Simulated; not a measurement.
**NbB2: how well frozen cores do**

Aim: solve NbB2 at one geometry with full-potential LAPW, frozen-core PAW and all-electron PAW on datasets made for the crystal, and see where they agree.

Computed with an electronic-structure code (DFT PBE, scalar-relativistic, unless a step's input says otherwise).

## (1) The structure to begin with

The structure is hexagonal, space group P6/mmm (No. 191). The conventional cell has a = 3.110 Å, b = 3.110 Å, c = 3.270 Å, α = 90.00°, β = 90.00°, γ = 120.00°. Nb (site symmetry 6/mmm) has 12 B at 2.43 Å as nearest neighbours. B (site symmetry -6m2) has 3 B at 1.80 Å and 6 Nb at 2.43 Å as nearest neighbours.

Structure file:

```cif
data_structure
_symmetry_space_group_name_H-M 'P6/mmm'
_symmetry_Int_Tables_number 191
_cell_length_a 3.1100
_cell_length_b 3.1100
_cell_length_c 3.2700
_cell_angle_alpha 90.000
_cell_angle_beta 90.000
_cell_angle_gamma 120.000
_cell_volume 27.39
loop_
_atom_site_label
_atom_site_type_symbol
_atom_site_symmetry_multiplicity
_atom_site_Wyckoff_symbol
_atom_site_fract_x
_atom_site_fract_y
_atom_site_fract_z
_atom_site_occupancy
Nb1 Nb 1 a 0.00000 0.00000 0.00000 1
B1 B 2 d 0.33333 0.66667 0.50000 1
```

The file gives the conventional cell by its symmetry; the runs use the cell typed in the input.

The cell is a deposited one (Crystallography Open Database entry 1510778); the temperature and pressure of the measurement aren't taken into account, and nothing was relaxed.

Atoms are numbered in the order of the input: Nb1, B2, B3.

## (2) Full-potential LAPW

Input file input.yaml:

```yaml
crystal:
  lattice:
    - [3.1100004305, 0.0, 0.0]
    - [-1.5550002153, 2.6933393786, 0.0]
    - [0.0, 0.0, 3.27]
  atoms:
    - { symbol: Nb, position: [0.0, 0.0, 0.0] }
    - { symbol: B, position: [0.3333333333, 0.6666666667, 0.5] }
    - { symbol: B, position: [0.6666666667, 0.3333333333, 0.5] }
kpoints:
  mp_grid: { grid: [15, 15, 13] }
  band_path:
    path:
      - [0.0, 0.0, 0.0]
      - [0.5, 0.0, 0.0]
      - [0.3333333333, 0.3333333333, 0.0]
      - [0.0, 0.0, 0.0]
      - [0.0, 0.0, 0.5]
      - [0.5, 0.0, 0.5]
      - [0.3333333333, 0.3333333333, 0.5]
      - [0.0, 0.0, 0.5]
      - [0.5, 0.0, 0.5]
    npoints: 14
scf:
  occupations: { method: fermi_dirac, width: 0.08 }
hamiltonian:
  xc: pbe
  pseudopotentials: { kind: all_electron, lapw: { basis_error: 0.001 } }
output:
  forces: true
  stress: true
  eigenvalues: true
  fatbands: true
  populations: true
  dos: { projected: true, de: 0.2, e_range: [-14, 8] }
```

On the command line:

```
> dft run input.yaml --threads 1 --pin off --max-ram 4096MiB --backend cpu --events-out ev --progress --plain --runs-dir out
```

Output:

```text
Nb: projections on atomic orbitals take those of the free atom 1s2 2s2 2p6 3s2 3p6 3d10 4s2 4p6 4d4 5s1, of charge +0.00 (hamiltonian.pseudopotentials.projection_atoms)
B: projections on atomic orbitals take those of the free atom 1s2 2s2 2p1, of charge +0.00 (hamiltonian.pseudopotentials.projection_atoms)
LAPW: plane waves up to 8.788 Å⁻¹, error target 1.0e-3 eV per atom; small_component_spin mean_spin; B in spheres of 0.898 Å, 5 of its electrons in bands, Dirac shells []; Nb in spheres of 1.241 Å, 31 of its electrons in bands, Dirac shells []
Engine: dft
Pseudopotentials: kind: all_electron
Pseudopotential: Nb, LAPW, valence charge 31, Koelling and Harmon's equation, gaussian nucleus
Pseudopotential: B, LAPW, valence charge 5, Koelling and Harmon's equation, gaussian nucleus
Functional definition: PBE
  parameter kappa = 0.804
  parameter beta = 0.06672455060314922
  exchange = pbe_x(kappa = kappa, mu = beta*pi^2/3)
  correlation = pbe_c(beta = beta)
Crystal: 3 atoms, lattice volume = 27.390 Å³
Basis set: ecut = 294.25379760227923 eV, 327 PW (Γ), exchange–correlation at level 2
Bands: 25, of which v1, the nominal top of the filled ones, is band 21 counted from 1 (20 counted from 0)
Symmetry: 24 space group operations
Space group: P6/mmm (ITA 191), of the structure as read, at distance tolerance 3.0e-5 Å
k-points: 189 of 2925
Non-local potential: Nb, projectors of the file, none
Non-local potential: B, projectors of the file, none
Initial density: superposition of atomic densities (chi_scale 0.1, normalization cell, long waves kept (reshape's long-wave potential 0.00 eV rms))
Initial wavefunctions: plane waves of lowest kinetic energy (no species holds an atomic orbital)
Functional: x = pbe(κ = 0.804, μ = 0.2195149727645171), c = pbe(β = 0.06672455060314922)
iter 1 solved again at ethr=2.15e-2 eV; its pass at ethr=1.00e-1 eV (dr2=8.81e0 eV) is discarded
SCF iter   1: F=—  HF=-105303.495246 eV  |F-HF|=—  |Δ(HF+E_count)|=         —  Δρ=1.32e-1  dr2=8.81e0  ethr=2.15e-2  ⟨swp⟩=2.0  Hψ=31291  notcnv=0
preconditioner: auto → none  [metal: Δε(μ)=0.020 eV  Ē_g=10.726 eV  σ=0.080 eV  W_gap=0.06  n_scr=8 (ndim 8)  ℏωp=23.5 eV  f_vac=0.000  D(μ)=1.06/eV (n_scr^D=8)  sad-step TF]
SCF iter   2: F=—  HF=-105300.562689 eV  |F-HF|=—  |Δ(HF+E_count)|=    2.93e0  Δρ=4.79e-2  dr2=1.18e0  ethr=2.15e-2  ⟨swp⟩=2.3  Hψ=12174  notcnv=0
iter 3 solved again at ethr=1.21e-4 eV; its pass at ethr=2.87e-3 eV (dr2=4.97e-2 eV) is discarded
SCF iter   3: F=—  HF=-105300.326664 eV  |F-HF|=—  |Δ(HF+E_count)|=   2.36e-1  Δρ=1.26e-2  dr2=4.99e-2  ethr=1.21e-4  ⟨swp⟩=2.0  Hψ=24693  notcnv=0
SCF iter   4: F=—  HF=-105300.297184 eV  |F-HF|=—  |Δ(HF+E_count)|=         —  Δρ=4.52e-3  dr2=2.91e-3  ethr=1.21e-4  ⟨swp⟩=3.0  Hψ=14351  notcnv=0
the basis was enlarged: its passes take 60.4 KiB over the memory plan, 1 of 1 planned eigensolver slots
SCF iter   5: F=—  HF=-105300.291768 eV  |F-HF|=—  |Δ(HF+E_count)|=   5.42e-3  Δρ=1.51e-3  dr2=4.00e-4  ethr=7.09e-6  ⟨swp⟩=3.0  Hψ=14146  notcnv=0
SCF iter   6: F=—  HF=-105300.291735 eV  |F-HF|=—  |Δ(HF+E_count)|=   3.35e-5  Δρ=1.96e-4  dr2=1.01e-5  ethr=9.77e-7  ⟨swp⟩=2.0  Hψ=13433  notcnv=0
SCF iter   7: F=—  HF=-105300.291720 eV  |F-HF|=—  |Δ(HF+E_count)|=   1.48e-5  Δρ=2.03e-5  dr2=1.37e-7  ethr=2.46e-8  ⟨swp⟩=2.9  Hψ=13755  notcnv=0
SCF iter   8: F=-105300.291720 eV  HF=-105300.291720 eV  |F-HF|=9.65e-9  |Δ(HF+E_count)|=   6.50e-8  Δρ=4.55e-6  dr2=7.84e-9  ethr=3.34e-10  ⟨swp⟩=3.0  Hψ=14102  notcnv=0
SCF 1 converged in 8 iterations: F = -105300.291720 eV  dr2 = 7.84e-9
NSCF: frozen V_eff on 113 k-points
SCF converged after 8 iterations
Free energy (F): -105300.291720 eV
Harris-Foulkes:  -105300.291720 eV  (|F-HF|=9.65e-9)
Internal energy: -105300.270344 eV  (E = F + TS)
E sigma→0 (E₀):  -105300.281032 eV
Entropy (-TS):   -0.021376 eV (-7.125 meV/atom)
Fermi energy:    20.286199 eV
--- Per-component energies (eV) ---
  E_band       = -5106.560928
  E_kinetic    = 108890.672249
  E_xc         = -3465.052325
  E_electrostatic = -210725.890267  (all electrons and nuclei)
  E_smearing   = -0.021376  (= −TS)
  E_closure    = 0.000000  (closes the sum)
  E_atoms      = -105274.522247  (free atoms, spherical and without spin; not in F)
  Σ components = -105300.291720   (vs F -105300.291720, Δ=0.00e0)
  Basis errors (estimates in eV, not in F): energy 4.7e-4 per atom: plane waves 4.2e-4 (2.3e-4 summed), levels above the bands 8.0e-26, relativity 2.3e-8, radial functions 4.2e-5, core shells 1.9e-11; eigenvalues (radial functions only) 3.9e-6; not estimated: angular momenta, meshes, grids; target (lapw.basis_error) 1.0e-3; muffin-tin radii B 0.898 Å, Nb 1.241 Å
--- Forces (eV/Å), atoms counted from 1 ---
  atom   1  Nb     0.00000000    -0.00000000     0.00000000
  atom   2  B     -0.00000000    -0.00000000     0.00000000
  atom   3  B      0.00000000     0.00000000     0.00000000
  max |Σ_I F_I| component: 1.85e-17 eV/Å
--- Stress (GPa, compression-positive) ---
        3.003473      -0.000000      -0.000000
       -0.000000       3.003473      -0.000000
       -0.000000      -0.000000       8.098218
  P = ⅓ Tr σ = 4.7017 GPa (47.017 kbar)
--- Band table (eV; the first three rows and the last of 189) ---
  k-point 0: bands = ["-415.7401", "-323.6350", "-323.6163", "-323.6163", "-173.2152", "-173.2086", "-173.2086", "-173.1958", "-173.1958", "-153.9776", "-153.9656", "-35.4616", "-11.6312", "-11.2222", "-11.2222", "5.9273", "15.7834", "15.7834", "15.9793", "17.2421", "21.5340", "21.5340", "23.5477", "23.5477", "24.3652"]
  k-point 1: bands = ["-415.7401", "-323.6350", "-323.6163", "-323.6163", "-173.2152", "-173.2086", "-173.2086", "-173.1958", "-173.1958", "-153.9776", "-153.9656", "-35.4600", "-11.6553", "-11.2203", "-11.2203", "6.0264", "15.5760", "15.8520", "15.8520", "17.5987", "21.1150", "21.1150", "23.3241", "23.3241", "24.3635"]
  k-point 2: bands = ["-415.7401", "-323.6350", "-323.6163", "-323.6163", "-173.2152", "-173.2086", "-173.2086", "-173.1958", "-173.1958", "-153.9776", "-153.9656", "-35.4558", "-11.7217", "-11.2148", "-11.2148", "6.3133", "14.7991", "16.0569", "16.0569", "18.2653", "20.3335", "20.3335", "22.7225", "22.7225", "24.3586"]
  k-point 188: bands = ["-415.7401", "-323.6350", "-323.6163", "-323.6163", "-173.2152", "-173.2086", "-173.2086", "-173.1958", "-173.1958", "-153.9716", "-153.9716", "-35.3389", "-11.8333", "-11.6765", "-11.6765", "10.0251", "10.0251", "14.0836", "15.8794", "15.8794", "22.5781", "24.8281", "24.8281", "25.4380", "25.4380"]
--- Löwdin populations: 3 sites ---
  site symbol       q [e]
     0     Nb     40.3821
     1      B      5.2916
     2      B      5.2916
  spilling = 0.000681 (of n_electrons = 51.000000)
```

Run time: 32 s. Hardware: 1 thread of Intel Xeon Platinum 8488C (Sapphire Rapids), shared host; peak memory 0.55 GiB.

This run gives: pressure 4.70 GPa; no gap.

Levels at the path's labelled points, in eV from the Fermi level:

| point | band 17 | band 18 | band 19 | band 20 | band 21 | band 22 | band 23 |
| --- | --- | --- | --- | --- | --- | --- | --- |
| Γ | -4.50 | -4.50 | -4.31 | -3.04 | 1.25 | 1.25 | 3.26 |
| M | -9.89 | -5.15 | -4.53 | -4.34 | 0.34 | 1.77 | 2.44 |
| K | -9.24 | -8.55 | -3.73 | -3.73 | 0.02 | 0.02 | 0.91 |
| Γ | -4.50 | -4.50 | -4.31 | -3.04 | 1.25 | 1.25 | 3.26 |
| A | -8.65 | -2.09 | -2.09 | -1.95 | -1.95 | -1.22 | -1.22 |
| L | -8.18 | -6.40 | -5.89 | -3.49 | 2.32 | 2.86 | 3.48 |
| H | -10.27 | -6.16 | -4.41 | -4.41 | 2.32 | 4.67 | 4.67 |
| A | -8.65 | -2.09 | -2.09 | -1.95 | -1.95 | -1.22 | -1.22 |
| L | -8.18 | -6.40 | -5.89 | -3.49 | 2.32 | 2.86 | 3.48 |

States per cell, counted by energy window (eV from the Fermi level, on a grid of 0.20 eV):

| from | to | total | Nb 4d | B 2p | B 2s |
| --- | --- | --- | --- | --- | --- |
| -10 | -9 | 0.45 | 0.09 | 0.20 | 0.14 |
| -9 | -8 | 0.62 | 0.14 | 0.31 | 0.15 |
| -8 | -7 | 0.64 | 0.15 | 0.36 | 0.09 |
| -7 | -6 | 1.11 | 0.26 | 0.73 | 0.05 |
| -6 | -5 | 1.20 | 0.38 | 0.73 | 0.04 |
| -5 | -4 | 2.17 | 0.89 | 1.18 | 0.03 |
| -4 | -3 | 1.27 | 0.70 | 0.53 | 0.01 |
| -3 | -2 | 0.50 | 0.36 | 0.13 | 0.00 |
| -2 | -1 | 0.27 | 0.21 | 0.06 | 0.00 |
| -1 | 0 | 0.68 | 0.52 | 0.15 | 0.00 |
| 0 | 1 | 1.20 | 0.85 | 0.29 | 0.04 |
| 1 | 2 | 1.44 | 1.04 | 0.31 | 0.05 |
| 2 | 3 | 2.02 | 1.49 | 0.40 | 0.08 |
| 3 | 4 | 1.26 | 0.74 | 0.32 | 0.15 |
| 4 | 5 | 0.86 | 0.36 | 0.30 | 0.12 |

[end of part 1 of 2]
